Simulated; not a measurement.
**AuBr, a database entry at a rescaled volume**

```yaml
crystal:
  lattice:
    - [-3.51776, 3.51776, 4.68968]
    - [3.51776, -3.51776, 4.68968]
    - [3.51776, 3.51776, -4.68968]
  atoms:
    - { symbol: Au, position: [0.00000, 0.00000, 0.00000] }
    - { symbol: Au, position: [0.00000, 0.50000, 0.00000] }
    - { symbol: Au, position: [0.50000, 0.00000, 0.50000] }
    - { symbol: Au, position: [0.00000, 0.00000, 0.50000] }
    - { symbol: Br, position: [0.43000, 0.18000, 0.25000] }
    - { symbol: Br, position: [0.18000, 0.43000, 0.75000] }
    - { symbol: Br, position: [0.57000, 0.82000, 0.75000] }
    - { symbol: Br, position: [0.82000, 0.57000, 0.25000] }
```

Single point with LDA, no spin polarisation. Cutoff 420 eV, PAW datasets, 5×5×5 Γ-centred k mesh, fermi-dirac filling (width 0.1 eV).

Question: How is the charge shared?

Answer: Bader charges in e: Au +0.13, Br -0.13. In the mean Au gives up most and Br takes most.

Question: Which atom feels the largest force, and which way?

Answer: The largest is on Br5 (and as large on other atoms): 0.62 eV/Å, components (0.00, 0.00, -0.62). It makes 46° with the line to a nearest neighbour, Au1 at 2.44 Å.

Question: Is there a gap, and of what kind?

Answer: The gap is 1.82 eV, direct at the points sampled.

Question: What is the formation energy?

Answer: 0.06 eV an atom against the elements' usual phases (free molecules for gases, crystals otherwise, with no correction for O₂ or N₂), so at this geometry it isn't bound against them. Relaxing would lower it.

Origin: a database entry at a rescaled volume. Caveats: no spin-orbit coupling, which can shift this gap by tenths of an eV.

The run behind this (8 atoms in its input) took 97 s of wall time on one thread (processor not recorded). The program was a development build.
